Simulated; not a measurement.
# How much do the gradients of ThSiO4 depend on the method?

Cell: a structure deposited in the COD, its atoms then relaxed with PBE in this cell.

Space group I4_1/amd:1 (No. 141); a = 7.1480, c = 6.3090 Å.

| site | Wyckoff | site symmetry | x | y | z |
| --- | --- | --- | --- | --- | --- |
| Th | 4a | -4m2 | 0.0000 | 0.0000 | 0.0000 |
| Si | 4b | -4m2 | 0.0000 | 0.0000 | 0.5000 |
| O | 16h | .m. | 0.0000 | 0.1773 | 0.3338 |

One atom of each set is listed; the run and its k-mesh use a cell of 12 atoms with edges of 5.96, 5.96, 5.96 Å.

First run. The numbers come from a DFT calculation (PBE, plane waves and PAW, scalar-relativistic, 420 eV cutoff, Γ-centred 5×5×5 k-points, Fermi–Dirac smearing 0.02 eV).

```
site  V_zz (10²¹ V/m²)     η
  Th            -11.53  0.00
  Si             -1.75  0.00
   O              5.08  0.20
```

Second run. The same atoms and settings, except that the functional is r2SCAN and the cutoff is 500 eV.

Q: Given the first result, estimate the second.

A: 

```tsv
site	V_zz	η	change of V_zz
Th	-11.10	0.00	+0.43
Si	-1.82	0.00	-0.07
O	5.02	0.14	-0.06
```

The largest change of V_zz is on Th, from -11.53 to -11.10. In per cent, |V_zz| changes by -4 on Th, +4 on Si, -1 on O (all sites that start above 0.5).

Spin–orbit coupling is left out, which shifts gradients on Th by tens of per cent. The database positions were far from equilibrium, so the relaxed structure may not be the compound's real one.
For the second run: The largest force is 0.4 eV/Å, so the atoms aren't at the calculated equilibrium and relaxing them would move these values.

Run times: of two timed runs behind this (inputs of 12 atoms), the shorter took 14 s of wall time and the longer 27 s, on one thread of Intel Xeon 6975P-C (Granite Rapids). Launch command: `dft run input.yaml --threads 1 --pin off --max-ram 3072MiB --backend cpu --events-out ev --progress --plain --runs-dir out`. The hosts were shared, and the program was a development build.
